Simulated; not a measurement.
# ZrO2 (P2_1/c): notebook

The runs below take ZrO2 through relaxation of cell and atoms, single point, with PBE+U, revPBE+D4, PBE.

All numbers are computed with an electronic-structure code; they aren't measurements. Logs are shortened: lines on timing, memory, paths and dates and some standing lists are left out, and cuts for length are marked.

**Experimental background.**

“The Role of Oxygen Vacancies in Phase Transition and the Optical Absorption Properties within Nanocrystalline ZrO2”, 2024, pmc:11173411 quotes, for a bulk crystal of ZrO2: band gap 5.83 eV (direct).

The runs below are set against these values where they give the same quantity.

### Step 1. Starting point

The structure is monoclinic, space group P2_1/c (No. 14). Conventional cell: a = 5.149 Å, b = 5.202 Å, c = 5.323 Å, α = 90.00°, β = 99.16°, γ = 90.00°. Around Zr (site symmetry 1) lie 7 O at 2.05 to 2.27 Å. Around O (site symmetry 1) lie 3 Zr at 2.05 to 2.16 Å. O (site symmetry 1) has 4 Zr at 2.15 to 2.27 Å as nearest neighbours.

### Step 2. Relaxation of cell and atoms, PBE+U

Input file input.yaml:

```yaml
crystal:
  lattice:
    - [5.1487, 0.0, 0.0]
    - [0.0, 5.2023, 0.0]
    - [-0.8477618041, 0.0, 5.2551587544]
  atoms:
    - { symbol: Zr, position: [0.2762, 0.4603, 0.709] }
    - { symbol: Zr, position: [0.7238, 0.9603, 0.791] }
    - { symbol: Zr, position: [0.7238, 0.5397, 0.291] }
    - { symbol: Zr, position: [0.2762, 0.0397, 0.209] }
    - { symbol: O, position: [0.0694, 0.1685, 0.8463] }
    - { symbol: O, position: [0.9306, 0.6685, 0.6537] }
    - { symbol: O, position: [0.9306, 0.8315, 0.1537] }
    - { symbol: O, position: [0.0694, 0.3315, 0.3463] }
    - { symbol: O, position: [0.449, 0.7441, 0.9792] }
    - { symbol: O, position: [0.551, 0.2441, 0.5208] }
    - { symbol: O, position: [0.551, 0.2559, 0.0208] }
    - { symbol: O, position: [0.449, 0.7559, 0.4792] }
hamiltonian:
  xc: pbe
  pseudopotentials: { kind: paw }
  hubbard: { sites: [{ species: Zr, l: d, u_eff: 6.2 }] }
kpoints:
  mp_grid: { grid: [5, 5, 5] }
scf:
  occupations: { method: fermi_dirac, width: 0.05 }
output:
  forces: true
  stress: true
  write_density: true
  write_potential: true
  elf: true
  volumetric_format: npy
relax:
  f_tol: 0.01
  max_steps: 40
  cell: { stress_tol: 0.05 }
```

Potentials or basis: built-in PAW.

Launch:

```console
> dft run input.yaml --threads 2 --pin off --max-ram 5120MiB --backend cpu --events-out ev --progress --plain --runs-dir out
```

The program printed:

```text
Warning: RAYON_NUM_THREADS=2 ignored (pool sized by the plan → 2); use --threads N
Zr: projections on atomic orbitals take those of the free atom [Ar 3d10] 4s2 4p6 4d2 5s2, of charge +0.00 (hamiltonian.pseudopotentials.projection_atoms); the dataset's partial waves leave at most 4.4e-6 of an orbital's norm unspanned inside its sphere
O: projections on atomic orbitals take those of the free atom [He] 2s2 2p4, of charge +0.00 (hamiltonian.pseudopotentials.projection_atoms); the dataset's partial waves leave at most 1.9e-8 of an orbital's norm unspanned inside its sphere
Engine: dft, aarch64-unknown-linux-gnu
Pseudopotentials: kind: paw
Pseudopotential: Zr, paw, valence charge 12, recommended cutoff 420 eV (normal), Zr.paw
Pseudopotential: O, paw, valence charge 6, recommended cutoff 420 eV (normal), O.paw
Functional definition: PBE
  parameter kappa = 0.804
  parameter beta = 0.06672455060314922
  exchange = pbe_x(kappa = kappa, mu = beta*pi^2/3)
  correlation = pbe_c(beta = beta)
Crystal: 12 atoms, lattice volume = 140.760 Å³
Basis set: ecut = 420 eV, 2755 PW (Γ), exchange–correlation on 72×72×72 points (8 copies of the dense FFT grid, shifted against one another)
Bands: 60, of which v1, the nominal top of the filled ones, is band 48 counted from 1 (47 counted from 0)
Symmetry: 4 space group operations
Space group: P21/c (ITA 14), of the structure as read, at distance tolerance 5.2e-5 Å
k-points: 39 of 125
Non-local potential: Zr, projectors of the file, l = 0: 3, l = 1: 2, l = 2: 2, l = 3: 2
Non-local potential: O, projectors of the file, l = 0: 2, l = 1: 2, l = 2: 1
PAW form: soft (Blöchl's): semilocal exchange-correlation on the pseudo side does not see the compensation charge
PAW one-centre angular grid: Zr, 590 points (default); XC on 64 Gauss nodes
PAW one-centre angular grid: O, 110 points (default); XC on 64 Gauss nodes
Initial density: superposition of atomic densities (chi_scale 0.1, normalization cell, long waves of neutral atoms under a Hubbard term (reshape's long-wave potential 0.02 eV rms, cloud 2.41 Å wide))
Initial wavefunctions: pseudopotential atomic-orbital guess
Functional: x = pbe(κ = 0.804, μ = 0.2195149727645171), c = pbe(β = 0.06672455060314922)
SCF iter   1: F=—  HF=-21277.732350 eV  |F-HF|=—  |Δ(HF+E_count)|=         —  Δρ=8.31e-2  dr2=1.04e1  ethr=3.10e-3  ⟨swp⟩=5.6  Hψ=9056  notcnv=0
preconditioner: auto → Resta (q_TF=auto, 2.560 Å⁻¹)  ε∞=3.6  [insulator: Δε(μ)=5.406 eV  Ē_g=18.214 eV  σ=0.050 eV  W_gap=1.00  n_scr=34 (ndim 8)  ℏωp=29.4 eV  f_vac=0.000  D(μ)=0.00/eV (n_scr^D=0)  ε∞_Penn≈3.6]
SCF iter   2: F=—  HF=-21275.944700 eV  |F-HF|=—  |Δ(HF+E_count)|=    1.79e0  Δρ=4.14e-2  dr2=1.24e0  ethr=3.10e-3  ⟨swp⟩=2.4  Hψ=4195  notcnv=0  defer=247
SCF iter   3: F=—  HF=-21276.006992 eV  |F-HF|=—  |Δ(HF+E_count)|=   6.23e-2  Δρ=2.04e-2  dr2=4.42e-1  ethr=1.29e-3  ⟨swp⟩=2.0  Hψ=2314  notcnv=0  defer=247
SCF iter   4: F=—  HF=-21276.092529 eV  |F-HF|=—  |Δ(HF+E_count)|=   8.55e-2  Δρ=2.63e-3  dr2=9.05e-3  ethr=4.60e-4  ⟨swp⟩=2.1  Hψ=3330  notcnv=0  defer=247
SCF iter   5: F=—  HF=-21276.101198 eV  |F-HF|=—  |Δ(HF+E_count)|=   8.67e-3  Δρ=2.04e-3  dr2=4.75e-3  ethr=9.43e-6  ⟨swp⟩=2.0  Hψ=3504  notcnv=0  defer=247
SCF iter   6: F=—  HF=-21276.101001 eV  |F-HF|=—  |Δ(HF+E_count)|=   1.97e-4  Δρ=5.10e-4  dr2=3.13e-4  ethr=4.95e-6  ⟨swp⟩=2.1  Hψ=3553  notcnv=0  defer=244
SCF iter   7: F=—  HF=-21276.101152 eV  |F-HF|=—  |Δ(HF+E_count)|=   1.51e-4  Δρ=1.28e-4  dr2=1.86e-5  ethr=3.26e-7  ⟨swp⟩=2.1  Hψ=3340  notcnv=0  defer=241
SCF iter   8: F=—  HF=-21276.101184 eV  |F-HF|=—  |Δ(HF+E_count)|=   3.25e-5  Δρ=2.10e-5  dr2=6.81e-7  ethr=1.93e-8  ⟨swp⟩=2.0  Hψ=3428  notcnv=0  defer=241
SCF iter   9: F=-21276.101185 eV  HF=-21276.101185 eV  |F-HF|=2.13e-8  |Δ(HF+E_count)|=   9.06e-7  Δρ=4.26e-6  dr2=2.82e-8  ethr=1.04e-10  ⟨swp⟩=9.9  Hψ=15201  notcnv=0
SCF 1 converged in 9 iterations: F = -21276.101185 eV  dr2 = 2.82e-8
relax step   1: F+E_penalty+E_count = -21276.10118542 eV  Δ(F+E_penalty+E_count) = +0.000e0 eV  max|allowed force component| = 1.660e-1 eV/Å  Δτ_max = 0.0000 Å  P = +12.752 GPa  Ω = 140.760 Å³  (9 SCF iters, dr2 threshold 1.00e-7 eV, accepted)
[... 116 lines left out ...]
basis re-selected at this cell: Δ(F+E_penalty+E_count) = -1.697e-3 eV, ΔP = +0.008 GPa vs the last step (what re-selecting the basis moved, of the pressure what is left beyond the Pulay correction that the steps carried, after the strain that the cell walked since its last selection, with what the two solves' SCF thresholds leave and, on support functions, any second-order correction that the steps lacked; it is no measure of the basis error at this ecutwfc). This SCF's stress stands 4.37e-2 GPa from its target on what of the cell is left free (relax.cell.stress_tol is 5.00e-2 GPa) and its largest allowed force component is 9.69e-3 eV/Å (relax.f_tol is 1.00e-2 eV/Å): within both
SCF converged after 7 iterations
Free energy (F): -21276.448961 eV
Harris-Foulkes:  -21276.448961 eV  (|F-HF|=1.46e-11)
Internal energy: -21276.448961 eV  (E = F + TS)
E sigma→0 (E₀):  -21276.448961 eV
Fermi energy:    12.627335 eV
--- Per-component energies (eV) ---
  E_band       = -427.676367
  E_kinetic    = 2740.203868
  E_local      = -5277.709271  (includes V_loc(G=0)·N_el)
  E_nonlocal   = 679.520640
  E_hartree    = 1771.172229
  E_xc         = -1245.438411
  E_vxc        = -1527.426765  (∫ρ·V_xc dr)
  E_hubbard    = 18.275985  (on-site DFT+U / exact-exchange correction)
  E_vhub       = 13.655636  (the Hubbard potential's part of the band-sum identity)
  E_paw        = -13073.947872  (= ΣΔE_a)
  E_vpaw       = -598.284914  (= ΣTr[D̂ρ^β])
  E_aug_tail   = 0.020011  (compensation charges beyond the density's cutoff)
  E_ewald      = -6888.546139
  E_smearing   = -0.000000  (= −TS)
  E_closure    = 0.000000  (closes the sum)
  Σ components = -21276.448961   (vs F -21276.448961, Δ=0.00e0)
--- Forces (eV/Å), atoms counted from 1 ---
  atom   1  Zr     0.00969403    -0.00364238    -0.00237877
  atom   2  Zr    -0.00969403    -0.00364238     0.00237877
  atom   3  Zr    -0.00969403     0.00364238     0.00237877
  atom   4  Zr     0.00969403     0.00364238    -0.00237877
  atom   5  O     -0.00195494    -0.00200218     0.00049857
  atom   6  O      0.00195494    -0.00200218    -0.00049857
  atom   7  O      0.00195494     0.00200218    -0.00049857
  atom   8  O     -0.00195494     0.00200218     0.00049857
  atom   9  O      0.00037496     0.00141037    -0.00242705
  atom  10  O     -0.00037496     0.00141037     0.00242705
  atom  11  O     -0.00037496    -0.00141037     0.00242705
  atom  12  O      0.00037496    -0.00141037    -0.00242705
  max |Σ_I F_I| component: 4.34e-19 eV/Å
--- Stress (GPa, compression-positive) ---
        0.040908       0.000000      -0.005964
        0.000000      -0.008233       0.000000
       -0.005964       0.000000       0.031138
  P = ⅓ Tr σ = 0.0213 GPa (0.213 kbar)
--- Band table (eV; the first three rows and the last of 39) ---
  k-point 0: bands = ["-38.8950", "-38.8463", "-38.8384", "-38.8375", "-17.2121", "-17.1675", "-17.1512", "-16.9400", "-16.8825", "-16.8250", "-16.8115", "-16.7845", "-16.7460", "-16.7366", "-16.6999", "-16.6384", "-7.2620", "-6.0068", "-5.9477", "-5.8611", "-5.5207", "-5.4737", "-5.4255", "-5.4103", "5.5888", "5.7839", "6.0167", "6.0576", "6.1850", "6.5840", "7.1215", "7.3374", "7.5476", "7.7386", "7.7925", "7.8464", "8.2556", "8.4874", "8.7198", "8.7328", "8.7824", "9.1576", "9.2580", "9.4449", "9.6668", "9.8439", "9.9346", "10.2582", "15.1987", "15.5763", "15.6637", "16.0185", "16.0732", "16.1370", "16.1600", "16.1852", "16.4989", "16.5483", "16.5807", "16.6780"]
[... 3 lines left out ...]
Occupation matrices written to <dir>
--- Relaxed structure (9 steps of the walk, 9 accepted, 2 SCFs on fresh bases) ---
  F+E_penalty+E_count = -21276.44896110 eV   max|allowed force component| = 9.694e-3 eV/Å   (the final SCF, on the basis selected at the relaxed cell)
  cell:  # Å, volume = 149.5476 Å³
    - [5.284424432447291, 2.2846210469149962e-33, -0.0004297360130129378]
    - [5.774174715878487e-34, 5.266647786385883, 1.9260886484009536e-33]
    - [-0.8705482007987453, 1.5694835281855417e-33, 5.373449273523497]
  atoms:
    - { symbol: Zr, position: [0.27234780220568056, 0.4636354365454076, 0.7066670495318625] }
    - { symbol: Zr, position: [0.7276521977943193, 0.9636354365454072, 0.7933329504681372] }
    - { symbol: Zr, position: [0.7276521977943193, 0.5363645634545922, 0.29333295046813723] }
    - { symbol: Zr, position: [0.2723478022056805, 0.03636456345459249, 0.20666704953186268] }
    - { symbol: O, position: [0.06361898985982471, 0.18338397504784668, 0.8614548723314589] }
    - { symbol: O, position: [0.9363810101401747, 0.6833839750478466, 0.6385451276685404] }
    - { symbol: O, position: [0.9363810101401748, 0.8166160249521531, 0.1385451276685406] }
    - { symbol: O, position: [0.06361898985982477, 0.31661602495215324, 0.36145487233145934] }
    - { symbol: O, position: [0.4537065858536338, 0.7453018027745919, 0.9779983719225003] }
    - { symbol: O, position: [0.5462934141463659, 0.24530180277459204, 0.5220016280774996] }
    - { symbol: O, position: [0.5462934141463661, 0.2546981972254079, 0.02200162807749984] }
    - { symbol: O, position: [0.4537065858536338, 0.7546981972254078, 0.47799837192250016] }
```

Wall time 2.5 min (2 threads of Arm Neoverse V1, shared host); peak memory 0.82 GiB.

What came out:

```yaml
Free_energy: -21276.4490 eV
Relaxed_volume: 12.46 Å³/atom
Relaxed_cell: a = 5.284 Å, b = 5.267 Å, c = 5.444 Å, α = 90.00°, β = 99.21°, γ = 90.00°
Space_group_after_relaxing_to_0.05_Å: P2_1/c (No. 14)
Energy_gained_by_relaxing: 29.0 meV/atom
Ionic_steps: 11
Pressure_after_relaxing: 0.0 GPa
Largest_force_after_relaxing: 0.011 eV/Å
Band_gap_on_the_k_mesh: 4.77 eV, indirect (least direct gap 4.86 eV)
```

Forces in eV/Å, atoms in the order of the input:
```
Zr   0.010 -0.004 -0.002
Zr  -0.010 -0.004  0.002
Zr  -0.010  0.004  0.002
Zr   0.010  0.004 -0.002
O   -0.002 -0.002  0.000
O    0.002 -0.002  0.000
O    0.002  0.002  0.000
O   -0.002  0.002  0.000
O    0.000  0.001 -0.002
O    0.000  0.001  0.002
O    0.000 -0.001  0.002
O    0.000 -0.001 -0.002
```

Step by step:
| step | energy change (eV) | largest force (eV/Å) | volume (Å³) |
| --- | --- | --- | --- |
| 1 | 0.0000 | 0.2627 | 140.76 |
| 2 | -0.2473 | 0.3453 | 150.85 |
| 3 | -0.2857 | 0.1600 | 149.16 |
| 4 | -0.2920 | 0.0916 | 148.85 |
| 5 | -0.2957 | 0.0653 | 148.89 |
| 6 | -0.2990 | 0.0262 | 149.19 |
| 7 | -0.2998 | 0.0138 | 149.15 |
| 8 | -0.2999 | 0.0006 | 149.15 |
| 9 | -0.3469 | 0.0036 | 149.15 |
| 10 | -0.3461 | 0.0108 | 149.55 |
| 11 | -0.3478 | 0.0106 | 149.55 |

Final structure:
```yaml
crystal:
  lattice:
    - [5.28442, 0.00000, -0.00043]
    - [0.00000, 5.26665, 0.00000]
    - [-0.87055, 0.00000, 5.37345]
  atoms:
    - { symbol: Zr, position: [0.27235, 0.46364, 0.70667] }
    - { symbol: Zr, position: [0.72765, 0.96364, 0.79333] }
    - { symbol: Zr, position: [0.72765, 0.53636, 0.29333] }
    - { symbol: Zr, position: [0.27235, 0.03636, 0.20667] }
    - { symbol: O, position: [0.06362, 0.18338, 0.86145] }
    - { symbol: O, position: [0.93638, 0.68338, 0.63855] }
    - { symbol: O, position: [0.93638, 0.81662, 0.13855] }
    - { symbol: O, position: [0.06362, 0.31662, 0.36145] }
    - { symbol: O, position: [0.45371, 0.74530, 0.97800] }
    - { symbol: O, position: [0.54629, 0.24530, 0.52200] }
    - { symbol: O, position: [0.54629, 0.25470, 0.02200] }
    - { symbol: O, position: [0.45371, 0.75470, 0.47800] }
```

Eigenvalues of the final occupation matrices:
| site | spin | trace | eigenvalues |
| --- | --- | --- | --- |
| site 1 | 1 | 0.92 | 0.12 0.13 0.18 0.25 0.25 |
| site 2 | 1 | 0.92 | 0.12 0.13 0.18 0.25 0.25 |
| site 3 | 1 | 0.92 | 0.12 0.13 0.18 0.25 0.25 |
| site 4 | 1 | 0.92 | 0.12 0.13 0.18 0.25 0.25 |

Caveat: odd divisions of the mesh miss points on the zone boundary, where band edges often lie, so the gap on the mesh can be too wide; the plane-wave basis is chosen anew once the cell has moved, so the energies of steps on either side of that aren't comparable; the pressure holds a Pulay correction of +0.6 GPa for the finite cutoff.

### Step 3. Relaxation of cell and atoms, revPBE+D4

Edit input.yaml of step 2 so:

```diff
@@ -19,5 +19,5 @@
 hamiltonian:
-  xc: pbe
+  xc: revpbe
   pseudopotentials: { kind: paw }
-  hubbard: { sites: [{ species: Zr, l: d, u_eff: 6.2 }] }
+  dispersion: d4
 kpoints:
```

Potentials or basis: built-in PAW.

Launch:

```console
> dft run input.yaml --threads 2 --pin off --max-ram 5120MiB --backend cpu --events-out ev --progress --plain --runs-dir out
```

Run time: 1.9 min. Hardware: 2 threads of Arm Neoverse V1, shared host; peak memory 0.59 GiB.

Results (log left out):

```yaml
Free_energy: -21329.7924 eV
Relaxed_volume: 11.72 Å³/atom
Relaxed_cell: a = 5.130 Å, b = 5.238 Å, c = 5.301 Å, α = 90.00°, β = 99.13°, γ = 90.00°
Space_group_after_relaxing_to_0.05_Å: P2_1/c (No. 14)
Energy_gained_by_relaxing: 1.2 meV/atom
Ionic_steps: 10
Pressure_after_relaxing: 0.0 GPa
Band_gap_on_the_k_mesh: 3.75 eV, indirect (least direct gap 3.79 eV)
```

The path:
```tsv
step	energy change (eV)	largest force (eV/Å)	volume (Å³)
1	0.0000	0.1531	140.76
2	-0.0055	0.1107	141.14
3	-0.0087	0.0720	141.22
4	-0.0129	0.0173	140.98
5	-0.0145	0.0154	140.76
6	-0.0149	0.0079	140.71
7	-0.0150	0.0007	140.67
8	-0.0149	0.0008	140.67
9	-0.0150	0.0004	140.64
10	-0.0149	0.0004	140.64
```

Final structure:
```yaml
crystal:
  lattice:
    - [5.12994, 0.00000, 0.00192]
    - [0.00000, 5.23810, 0.00000]
    - [-0.84272, 0.00000, 5.23341]
  atoms:
    - { symbol: Zr, position: [0.27647, 0.45795, 0.71022] }
    - { symbol: Zr, position: [0.72353, 0.95795, 0.78978] }
    - { symbol: Zr, position: [0.72353, 0.54205, 0.28978] }
    - { symbol: Zr, position: [0.27647, 0.04205, 0.21022] }
    - { symbol: O, position: [0.07341, 0.15791, 0.83607] }
    - { symbol: O, position: [0.92659, 0.65791, 0.66393] }
    - { symbol: O, position: [0.92659, 0.84209, 0.16393] }
    - { symbol: O, position: [0.07341, 0.34209, 0.33607] }
    - { symbol: O, position: [0.44737, 0.74167, 0.97911] }
    - { symbol: O, position: [0.55263, 0.24167, 0.52089] }
    - { symbol: O, position: [0.55263, 0.25833, 0.02089] }
    - { symbol: O, position: [0.44737, 0.75833, 0.47911] }
```

Levels at points of the mesh, in eV from the valence-band top:
```tsv
k point	band 45	band 46	band 47	band 48	band 49	band 50	band 51	band 52
(0.00, 0.00, 0.00)	-0.64	-0.41	-0.15	0.00	4.05	4.49	4.78	5.01
```

Caveat: odd divisions of the mesh miss points on the zone boundary, where band edges often lie, so the gap on the mesh can be too wide; the plane-wave basis is chosen anew once the cell has moved, so the energies of steps on either side of that aren't comparable; the pressure holds a Pulay correction of +0.6 GPa for the finite cutoff; the PAW data sets come from PBE, with cores solved anew for the run's functional, which leaves a small shift of forces and pressure. A k mesh can miss the band edges.

### Step 4. Single point, PBE

Edit input.yaml of step 3 so:

```diff
@@ -19,7 +19,6 @@
 hamiltonian:
-  xc: revpbe
+  xc: pbe
   pseudopotentials: { kind: paw }
-  dispersion: d4
 kpoints:
-  mp_grid: { grid: [5, 5, 5] }
+  mp_grid: { grid: [4, 4, 4] }
 scf:
@@ -29,9 +28,2 @@
   stress: true
-  write_density: true
-  write_potential: true
-  elf: true
-  volumetric_format: npy
-relax:
-  f_tol: 0.01
-  max_steps: 40
-  cell: { stress_tol: 0.05 }
+  eigenvalues: true
```

Launch:

```console
> dft run input.yaml --threads 2 --pin off --max-ram 5120MiB --backend cpu --events-out ev --progress --plain --runs-dir out
```

It took 7.6 s on 2 threads of Arm Neoverse V1, shared host; peak memory 0.51 GiB.

The run converged. Its results:

```
Free energy            : -21296.0759 eV
Pressure               : 4.9 GPa
Largest force          : 0.139 eV/Å
Band gap on the k mesh : 3.67 eV, indirect (least direct gap 3.74 eV)
```

Forces in eV/Å, atoms in the order of the input:
```
Zr   0.002 -0.111  0.084
Zr  -0.002 -0.111 -0.084
Zr  -0.002  0.111 -0.084
Zr   0.002  0.111  0.084
O   -0.050  0.011 -0.076
O    0.050  0.011  0.076
O    0.050 -0.011  0.076
O   -0.050 -0.011 -0.076
O   -0.032 -0.112 -0.032
O    0.032 -0.112  0.032
O    0.032  0.112  0.032
O   -0.032  0.112 -0.032
```

Stress tensor (GPa, compression positive):
```
 4.79  0.00 -0.34
 0.00  5.28  0.00
-0.34  0.00  4.68
```

Levels at points of the mesh, in eV from the valence-band top:
```tsv
k point	band 46	band 47	band 48	band 49	band 50	band 51
(0.00, 0.00, 0.00)	-0.50	-0.21	0.00	4.04	4.38	4.66
(0.00, 0.00, -0.50)	-0.75	-0.46	-0.46	4.26	4.26	4.54
(0.00, -0.50, 0.00)	-0.82	-0.43	-0.43	4.52	4.52	4.90
(0.00, -0.50, -0.50)	-0.88	-0.64	-0.64	4.37	4.37	4.52
(-0.50, 0.00, 0.00)	-0.55	-0.41	-0.07	3.67	4.54	4.58
(-0.50, 0.00, -0.50)	-0.93	-0.47	-0.47	3.86	3.86	4.90
(-0.50, -0.50, 0.00)	-0.93	-0.56	-0.56	4.30	4.30	4.63
(-0.50, -0.50, -0.50)	-1.00	-0.69	-0.69	4.10	4.10	4.63
```

Caveat: the pressure holds a Pulay correction of +0.7 GPa for the finite cutoff.

### Step 5. Overview

```csv
task,level,U,cell,k mesh,hubbard projectors,double counting,gap on the mesh (eV),pressure (GPa),relaxed volume (Å³/atom),largest force (eV/Å)
relaxation of cell and atoms,PBE+U,Zr d U = 6.2 eV,relaxed,5 × 5 × 5,ortho-atomic (the default),fll (the default),4.77,0.0,12.46,0.01
relaxation of cell and atoms,revPBE+D4,-,relaxed,5 × 5 × 5,-,-,3.75,0.0,11.72,-
single point,PBE,-,as given,4 × 4 × 4,-,-,3.67,4.9,-,0.14
```

Alike in all rows: potentials or basis built-in PAW; no spin polarisation; cutoff (eV) 420; smearing fermi-dirac 0.05 eV.

Caveats: odd divisions of the mesh miss points on the zone boundary, where band edges often lie, so the gap on the mesh can be too wide (some runs); the plane-wave basis is chosen anew once the cell has moved, so the energies of steps on either side of that aren't comparable (some runs); the PAW data sets come from PBE, with cores solved anew for the run's functional, which leaves a small shift of forces and pressure (some runs).

Absolute energies hang on the potentials; compare differences alone.

### Step 6. How close it comes

Step 4. Against the measured direct gap of ZrO2, 5.83 eV (direct; quoted in “The Role of Oxygen Vacancies in Phase Transition and the Optical Absorption Properties within Nanocrystalline ZrO2”, 2024, pmc:11173411), the calculated 3.74 eV is off by -2.09 eV. Spin-orbit coupling on Zr is left out. The value is that of PBE on a finite k mesh, which can miss the band edges, without temperature or zero-point motion. Semilocal functionals fall short of measured gaps as a rule.
